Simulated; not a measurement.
SiO2: Gd on a Si site

Computed with a plane-wave PAW code (scalar-relativistic, PAW set soft_2): PBE, collinear spin, 420 eV cutoff, k-mesh 2×2×2 shifted by half a step.

The relaxed host crystal (Kohn–Sham gap 5.74 eV over the whole zone):

```
Si O
1.0
    -2.51315    2.51315    3.68587
     2.51315   -2.51315    3.68587
     2.51315    2.51315   -3.68587
Si O
2 4
Direct
  0.00000 0.00000 0.00000
  0.75000 0.25000 0.50000
  0.37500 0.21748 0.34248
  0.96748 0.62500 0.84248
  0.78252 0.12500 0.15752
  0.87500 0.03252 0.65752
```

Supercell of 24 atoms, rows of the matrix [[1,-1,0],[1,1,2],[-1,-1,0]] times the cell vectors; Gd on a Si site at (0.000, 0.000, 0.000) in fractions of the cell above. Atoms are relaxed at the host's cell; charged cells sit in a uniform background. The cell loses 1 of its 8 Si, so this is a heavily doped crystal.

Distances from the Gd atom (Å), by shell of the perfect crystal:

```csv
shell,perfect crystal,charge 0,charge -1
4 O,1.63,2.14,2.14
4 Si,3.12,3.28,3.25
```

The largest move of an atom from its ideal place is 1.0 Å at charge 0, 1.0 Å at charge -1, so the cell rearranged and didn't merely relax.

| charge | moment of the cell (μB) | moment on Gd (μB) | 4f electrons on Gd | gap of the cell on the mesh (eV) | carriers |
| --- | --- | --- | --- | --- | --- |
| 0 | 6.00 | 6.67 | 7.1 | 0.17 | in a band of the host or near its edge |
| -1 | 7.00 | 6.73 | 7.1 | 4.15 | none in the bands |

On this mesh the host's own supercell has a gap of 6.68 eV.

Problem. What do these numbers say about the valence and the carriers?

Solution. The moment on Gd matches Gd3+ (4f7) at charge -1. At charge 0 the moment on Gd stays as at -1, so the hole isn't in its 4f shell. At charge 0 a carrier lies in a band of the host or at its edge (levels aligned by the semicore states), so it isn't shown to be bound to the defect (semilocal functionals spread carriers too far and can miss a bound one), and no level is taken from that state.

No formation energy is given, since the neutral cell holds a carrier in a band.

Caveats: Gd without a U keeps its half-filled shell, but its 4f levels lie too near the Fermi level; open f or d shells may hold a state above the lowest; semilocal functionals make gaps too small, which shifts levels too; small supercell, so energies and levels can be off by tenths of an eV; the atoms kept the symmetry of the start, so a distorted state could lie lower.

Time and hardware: 6 of the runs behind this took 1.7 to 28 s of wall time each (median 9.3 s), on 8 threads of Arm Neoverse V2. For example: PBE single point (24 atoms), 1.7 s; PBE cell relaxation (6 atoms), 7.1 s; PBE relaxation (2 runs, 24 atoms), 12 to 25 s each; PBE phonon run, 28 s. Launch command: `dft run input.yaml --threads 8 --pin off --max-ram 16384MiB --backend cpu --events-out ev --progress --plain --runs-dir out`. Each time covers all that its run computed. The machines were shared with other jobs. The program was a development build.
